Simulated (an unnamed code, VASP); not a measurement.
Pd: VASP and the unnamed code over several settings

```
Pd
1.0
     0.00000    1.95939    1.95939
     1.95939    0.00000    1.95939
     1.95939    1.95939    0.00000
Pd
1
Cartesian
  0.0000 0.0000 0.0000
```

Change from the starting cell: volume scaled by 1.02.

Single points on this cell with VASP 6.6.1 and the unnamed code. Each row is one pair of runs. Alike in all rows: spin: off; k mesh: 12 × 12 × 12; smearing: fermi-dirac, width 0.05 eV; VASP's potentials, cutoff: VASP PAW PBE potentials, release 64 (Pd), 520 eV.

| level | unnamed code's potentials, cutoff | gap on the k mesh at the Fermi level (eV), VASP | gap on the k mesh at the Fermi level (eV), the unnamed code | pressure (GPa), VASP | pressure (GPa), the unnamed code |
| --- | --- | --- | --- | --- | --- |
| PBE | unnamed-code NC, 1116 eV | none | none | 2.8 | 3.0 |
| PBE | SPMS NC, 653 eV | none | none | 2.8 | 3.8 |
| PBE | unnamed-code PAW earlier set, 600 eV | none | none | 2.8 | 3.0 |
| PBE | unnamed-code PAW, 420 eV | none | none | 2.8 | 3.1 |
| PBE | JTH PAW, 1110 eV | none | none | 2.8 | 2.8 |
| PBE | PseudoDojo standard (PBE files), 1116 eV | none | none | 2.8 | 3.0 |
| PBE | PseudoDojo stringent (PBE files), 1116 eV | none | none | 2.8 | 3.0 |
| r2SCAN | unnamed-code PAW, 500 eV | none | none | -1.0 | -1.7 |

Pressure (GPa): the two programs differ by at most 1.

A gap of «none» marks a metal or a gap that the smearing closes.

Caveats: the PAW data sets were made with another functional, which shifts forces and pressure a little (VASP); the PAW data sets come from PBE, with cores solved anew for the run's functional, which leaves a small shift of forces and pressure (unnamed code).

Wall times: PBE single point in the unnamed code (7 runs), 0.86 to 2.9 s each on 1 to 2 threads; r2SCAN single point in the unnamed code, 1.8 s on one thread. They ran on various AMD EPYC, Arm Neoverse and Intel Xeon processors. The times give a sense of scale, and aren't a controlled comparison. The hosts were shared, and the unnamed code was a development build.
